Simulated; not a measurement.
# CoTe2: how the free axis answers a strain

CoTe2, P-3m1, a = 3.783 Å, c = 5.609 Å. The structure is a Materials Project entry; whether it is the stable form wasn't checked. The program: PBE, PAW, 420 eV, Γ-centred 12×12×8 mesh on 3 atoms, Gaussian smearing 0.10 eV; no spin polarisation. Series: biaxial strain in the a-b plane, c and atoms relaxed; x is the strain in per cent. y is the change of c in per cent of 5.609 Å.

```
x (%) y (%)
 -6.0      ?
 -4.0   6.02
 -2.0   2.84
  0.0   0.00
  2.0  -1.83
  4.0  -4.03
  6.0  -6.11
```

Problem. Fit y = c1 x + c2 x² to the other rows, say what c1 measures, and predict the missing y.

Solution. Least squares on the rows shown. y = −1.275 x + 0.04968 x². With no stress along c, c1 = −2C13/C33 = -1.275. With a term in x³ added, the coefficient of x becomes -1.133, 11 % less, which shows how far this figure hangs on the form. At x = -6.0 the fit asked for gives 9.44 %. The run gave 12.69 %, so the fit is 3.25 % too low, 17 % of the span of the series, against an rms of 0.29 % on the fitted rows. The row lies outside the fitted range. With a term in x³ added, a fit to the same known rows predicts 10.84 %, which recovers part of the miss; the known rows don't hold the rest.

Spin polarisation was left out, and a magnetic state may lie lower.

Wall times with 3 atoms in the input, where recorded: PBE single point, 11 s; PBE cell relaxation (6 runs), 54 s to 1.7 min each. They ran on one thread (processor not recorded). This isn't a like-for-like benchmark. The program was a development build.
